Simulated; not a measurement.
**MgB2 under changes of volume**

One of the cells (9.679 Å³/atom); the others are scaled copies at fixed shape and fractional positions:

```
CELL_PARAMETERS angstrom
3.08500 0.00000 0.00000
-1.54250 2.67169 0.00000
0.00000 0.00000 3.52300
ATOMIC_POSITIONS crystal
Mg 0.00000 0.00000 0.00000
B 0.66667 0.33333 0.50000
B 0.33333 0.66667 0.50000
```

| Quantity | Value |
| --- | --- |
| Program | unnamed code |
| Functional | r2SCAN |
| Potentials or basis | all-electron LAPW, scalar-relativistic |
| Cutoff | 269 eV (chosen from the basis error) |
| Basis error allowed | 0.002 eV/atom |
| k mesh | 10 × 10 × 8 |
| Occupations | fermi-dirac, width 0.05 eV |
| Spin | no spin polarisation |

| volume (Å³/atom) | energy over the lowest point (meV/atom) | pressure (GPa) |
| --- | --- | --- |
| 9.098 | 10.85 | 8.2 |
| 9.292 | 3.25 | 4.4 |
| 9.485 | 0.00 | 1.0 |
| 9.679 | 0.71 | -2.1 |
| 9.873 | 5.04 | -5.0 |
| 10.066 | ? | ? |
| 10.260 | 23.27 | -10.0 |

**Question.** What does the run at 10.066 Å³/atom give?

**Answer.** Energy over the lowest point 12.65 meV/atom; pressure -7.6 GPa.

Worked out: A Birch-Murnaghan fit of order 3 (a polynomial in V^(-2/3)) to the other rows has its minimum at 9.55 Å³/atom with B0 = V·E''(V) = 157 GPa and B' = 3.5 at fixed shape and positions, which overstates the stiffness. It gives 12.63 meV/atom at 10.066 Å³/atom, against the run's 12.65, and -dE/dV = -7.6 GPa, against -7.6.

Energies are extrapolated to zero smearing.

Time and hardware: 7 timed runs behind this (r2SCAN single point; inputs of 3 atoms) took 3.6 to 3.7 s of wall time each (median 3.7 s), on 2 threads of Arm Neoverse V2. Launch command: `dft run input.yaml --threads 2 --pin off --max-ram 8192MiB --backend cpu --events-out ev --progress --plain --runs-dir out`. The hosts were shared with other jobs. The program was a development build.
